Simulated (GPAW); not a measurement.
Ti:

```
CELL_PARAMETERS angstrom
-1.64100 1.64100 1.64100
1.64100 -1.64100 1.64100
1.64100 1.64100 -1.64100
ATOMIC_POSITIONS crystal
Ti 0.00000 0.00000 0.00000
```

This isn't the form of Ti at room conditions, which is hcp.

* Program: GPAW 26.7.0
* Task: relaxation of cell and atoms
* Functional: BLYP
* Dispersion: D3(BJ)
* Potentials or basis: PAW data sets generated in the run's folder for this functional
* Cutoff: 600 eV
* Basis: pw
* k mesh: 11 × 11 × 11
* Occupations: fermi-dirac, width 0.05 eV
* Spin: no spin polarisation

At the start: pressure -14.2 GPa; volume 17.68 Å³/atom.

Problem. How do energy, volume and symmetry change on relaxing?

Solution. Over 4 steps the energy falls by 107.3 meV/atom and the volume is 15.26 Å³/atom (-13.7 %); space group Im-3m (No. 229, to 0.05 Å).

Step by step:
```tsv
step	energy change (eV)	largest force (eV/Å)	pressure (GPa)	volume (Å³)
1	0.0000	0.0000	-14.18	17.68
2	-0.0771	0.0000	-8.67	16.53
3	-0.1060	0.0000	1.18	15.11
4	-0.1073	0.0000	-0.05	15.26
```

Final structure:
```xyz
1
Lattice="-1.5626 1.5626 1.5626 1.5626 -1.5626 1.5626 1.5626 1.5626 -1.5626" Properties=species:S:1:pos:R:3 pbc="T T T"
Ti    0.0000    0.0000    0.0000
```

Caveat: the real-space grid changes only in steps as the cell moves; the volume moved by -14 % from the deposited cell, more than functionals usually miss; pairwise dispersion overbinds metals, which lowers pressure and volume.

The BLYP+D3(BJ) cell relaxation behind this took 31 s of wall time on one thread of Arm Neoverse V1. The host was shared, so the time is rough.
